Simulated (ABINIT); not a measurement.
LuSb:

```
Lu Sb
1.0
     0.00000    3.03933    3.03933
     3.03933    0.00000    3.03933
     3.03933    3.03933    0.00000
Lu Sb
1 1
Cartesian
  0.0000 0.0000 0.0000
  3.0393 3.0393 3.0393
```

The cell is a database's computed one.

Base run:

| Item | Value |
| --- | --- |
| Program | ABINIT 10.8.3 (patched build) |
| Functional | PW91 |
| Potentials or basis | JTH PAW PBE v2.0 |
| Cutoff | 626 eV |
| k mesh | 8 × 8 × 8 |
| Occupations | fermi-dirac, width 0.05 eV |
| Spin | no spin polarisation |

Its results: band gap on the k mesh none (metal or under the smearing width); pressure 0.0 GPa.

Problem. After a change of settings the same cell gave: band gap on the k mesh none (metal or under the smearing width); pressure -2.6 GPa. Which change was it?
A. functional from PW91 to RPBE
B. functional from PW91 to WC
C. functional from PW91 to rPW86PBE
D. functional from PW91 to PBE

Solution. B.

WC binds more tightly than PW91, so the same cell stands under less pressure.

Caveats: the PAW data sets were made with another functional, which shifts forces and pressure a little; spin-orbit coupling is left out, which moves the levels of the heavy elements.

The runs don't all hold the same shells in valence.

Time and hardware: 11 timed runs behind this (inputs of 2 atoms) needed 59 s to 6.4 min of wall time each (median 4.9 min), on one thread of Arm Neoverse V1. Of these: PBE single point, 59 s; PBE band structure (2 runs), 3.7 to 5 min each; RPBE band structure, 5 min; rPW86PBE band structure, 6.3 min. Each time covers all that its run computed. The hosts were shared, so the times are rough.
